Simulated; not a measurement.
input.yaml

```yaml
crystal:
  lattice:
    - [3.751, 0.0, 0.0]
    - [0.0, 3.751, 0.0]
    - [0.0, 0.0, 3.751]
  atoms:
    - { symbol: "Y", position: [0.5, 0.5, 0.5] }
    - { symbol: Tl, position: [0.0, 0.0, 0.0] }
basis:
  ecutwfc: 420
kpoints:
  mp_grid: { grid: [12, 12, 12] }
hamiltonian:
  xc: pbe
scf:
  occupations: { method: gaussian, width: 0.1 }
output:
  forces: true
  stress: true
  eigenvalues: true
  populations: true
```

Run as
```bash
dft run input.yaml --threads 1 --pin off --max-ram 2560MiB --backend cpu --events-out ev --progress --plain --runs-dir out
```

Computed with DFT PBE, scalar-relativistic, plane waves, PAW.

Abridged output (iterations and final results):

```
SCF iter   1: F=—  HF=-15293.569933 eV  |F-HF|=—  |Δ(HF+E_count)|=         —  Δρ=2.67e-3  dr2=9.49e-3  ethr=1.77e-3  ⟨swp⟩=5.3  Hψ=6018  notcnv=0
SCF iter   2: F=—  HF=-15293.567027 eV  |F-HF|=—  |Δ(HF+E_count)|=   2.91e-3  Δρ=1.50e-3  dr2=3.02e-3  ethr=3.95e-5  ⟨swp⟩=1.6  Hψ=2132  notcnv=0
SCF iter   3: F=—  HF=-15293.566119 eV  |F-HF|=—  |Δ(HF+E_count)|=   9.08e-4  Δρ=2.78e-4  dr2=2.31e-5  ethr=1.26e-5  ⟨swp⟩=2.5  Hψ=2026  notcnv=0
SCF iter   4: F=—  HF=-15293.566117 eV  |F-HF|=—  |Δ(HF+E_count)|=   2.29e-6  Δρ=9.80e-5  dr2=3.48e-6  ethr=9.61e-8  ⟨swp⟩=2.2  Hψ=2119  notcnv=0
SCF iter   5: F=—  HF=-15293.566117 eV  |F-HF|=—  |Δ(HF+E_count)|=   4.20e-8  Δρ=2.75e-5  dr2=3.17e-7  ethr=1.45e-8  ⟨swp⟩=2.0  Hψ=2360  notcnv=0
SCF iter   6: F=-15293.566117 eV  HF=-15293.566117 eV  |F-HF|=2.28e-9  |Δ(HF+E_count)|=   3.98e-8  Δρ=4.60e-6  dr2=8.72e-9  ethr=4.17e-10  ⟨swp⟩=4.8  Hψ=4856  notcnv=0
SCF 1 converged in 6 iterations: F = -15293.566117 eV  dr2 = 8.72e-9
SCF converged after 6 iterations
Free energy (F): -15293.566117 eV
Harris-Foulkes:  -15293.566117 eV  (|F-HF|=2.28e-9)
Internal energy: -15293.557918 eV  (E = F + TS)
E sigma→0 (E₀):  -15293.562018 eV
Entropy (-TS):   -0.008199 eV (-4.099 meV/atom)
Fermi energy:    12.110090 eV
--- Per-component energies (eV) ---
  E_band       = -69.121452
  E_kinetic    = 641.997550
  E_local      = -1366.231750  (includes V_loc(G=0)·N_el)
  E_nonlocal   = 366.009152
  E_hartree    = 480.181755
  E_xc         = -404.677056
  E_vxc        = -342.478965  (∫ρ·V_xc dr)
  E_paw        = -12991.259579  (= ΣΔE_a)
  E_vpaw       = -328.780709  (= ΣTr[D̂ρ^β])
  E_aug_tail   = 0.000036  (compensation charges beyond the density's cutoff)
  E_ewald      = -2019.578027
  E_smearing   = -0.008199  (= −TS)
--- Forces (eV/Å), atoms counted from 1 ---
  atom   1  Y      0.00000000     0.00000000     0.00000000
  atom   2  Tl     0.00000000     0.00000000     0.00000000
--- Stress (GPa, compression-positive) ---
        2.447767       0.000000       0.000000
        0.000000       2.447767       0.000000
        0.000000       0.000000       2.447767
  P = ⅓ Tr σ = 2.4478 GPa (24.478 kbar)
--- Band table (eV; the first three rows and the last of 84) ---
  k-point 0: bands = ["-30.9299", "-10.8549", "-10.8549", "-10.8549", "0.3744", "0.3744", "0.6190", "0.6190", "0.6190", "3.1007", "11.9784", "11.9784", "15.2242", "15.2242", "15.2242", "15.6325"]
  k-point 1: bands = ["-30.9290", "-10.8705", "-10.8540", "-10.8540", "0.3773", "0.3934", "0.6152", "0.6152", "0.6204", "3.1886", "11.8797", "11.9868", "14.6465", "14.6465", "14.7751", "15.6250"]
  k-point 2: bands = ["-30.9266", "-10.9127", "-10.8513", "-10.8513", "0.3852", "0.4450", "0.6050", "0.6050", "0.6242", "3.4483", "11.3879", "12.0103", "13.9994", "13.9994", "14.3748", "15.6045"]
  k-point 83: bands = ["-30.8920", "-11.0216", "-11.0216", "-11.0216", "0.4789", "0.4789", "0.4789", "0.8495", "0.8495", "7.8225", "9.6044", "9.6044", "9.6044", "16.3697", "16.3697", "16.3697"]
--- Löwdin populations: 2 sites ---
  site symbol q [e]
     0      Y     10.4646
     1     Tl     13.4972
  spilling = 0.001591 (of n_electrons = 24.000000)
```

The calculation finished and met its thresholds.

It took 4.8 s on 1 thread of Arm Neoverse V1 (shared host), peak memory 0.35 GiB.

Spin–orbit coupling is left out, which can shift energies with elements as heavy as these.